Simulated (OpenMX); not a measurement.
Runs of OpenMX 3.8.5 on TiMo. It takes space group Cmmm (No. 65, orthorhombic). The conventional cell has a = 3.187 Å, b = 4.721 Å, c = 4.251 Å, α = 90.00°, β = 90.00°, γ = 90.00°. Mo (site symmetry mmm) has 4 Ti at 2.66 Å and 4 Mo at 2.85 Å as nearest neighbours. Around Ti (site symmetry mmm) lie 4 Mo at 2.66 Å and 4 Ti at 2.85 Å. The cell comes from a database or a generator and needn't be the stable form of this composition.

```csv
level,gap on the mesh (eV),pressure (GPa)
PBE+D4,none,-2.1
PBE,none,1.6
PBE+D3,none,-5.6
PBE+D3(BJ),none,(a)
```

Alike in all rows: task single point; potentials or basis OpenMX 2013 PBE set, Mo7.0-s3p2d2, Ti7.0-s3p2d2, grid cutoff 400 Ry; no spin polarisation; cell as given; k mesh 7 × 7 × 5; smearing fermi-dirac 0.05 eV.

Q: Estimate the missing entries.

A: (a) -5.5.

Caveats: the basis of atomic orbitals isn't converged, which shifts pressures, moduli and gaps; pairwise dispersion overbinds metals, which lowers pressure and volume (some runs).

A k mesh can miss the band edges, and the runs leave out spin-orbit coupling on Mo.

A gap of «none» marks a metal or a gap under the smearing width.

Wall time of the runs with 2 atoms in the input: PBE+D3(BJ) single point, 80 s; PBE+D4 single point, 80 s; PBE single point, 80 s; PBE+D3 single point, 81 s. They ran on one thread of Arm Neoverse V2. Each time covers all that its run computed. The hosts were shared with other jobs, which can slow a run.
